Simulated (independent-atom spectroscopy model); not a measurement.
Simulated without chemical shifts from Dirac-Slater cross sections, dipole angular factors and TPP-2M paths; analyser transmission is flat. The TPP-2M gap parameter is set to 0, which shortens the paths if the solid is an insulator. Listed are full shells bound by more than 14 eV, with kinetic energy above 150 eV and area above 1 % of the strongest (a doublet is listed only if both partners pass the cuts on binding and kinetic energy, and then whole if its stronger partner passes 1 %); Auger lines and the 2s levels of N, O and F are left out, and shallow levels are bands in real solids. Conditions: photon energy 1486.7 eV, 90° between source and analyser; density 2.717 g/cm³.

**Question.** Every element of the compound shows at least one peak. Which elements are present, and in what ratio?

```
binding energy (eV)  relative intensity
               30.5                 4.5
               32.6                 5.3
               58.7                 3.4
               63.5                12.3
              453.8                25.9
              460.2                13.3
              532.0                61.8
              560.9                17.0
             1070.8               100.0
```

In this model the signal per atom, relative to the largest, is 0.965 for the peak at 1070.8, 1.00 for the peak at 453.8, 0.597 for the peak at 532.0.

**Answer.** Na₄TiO₄. Assignments: 30.5 Na 2p, 32.6 Ti 3p, 58.7 Ti 3s, 63.5 Na 2s, 453.8 Ti 2p3/2, 460.2 Ti 2p1/2, 532.0 O 1s, 560.9 Ti 2s, 1070.8 Na 1s. Intensity over signal per atom gives Na 100.0/0.965 ≈ 100, Ti 25.9/1.00 ≈ 26, O 61.8/0.597 ≈ 100, in the ratio 4 : 1 : 4.
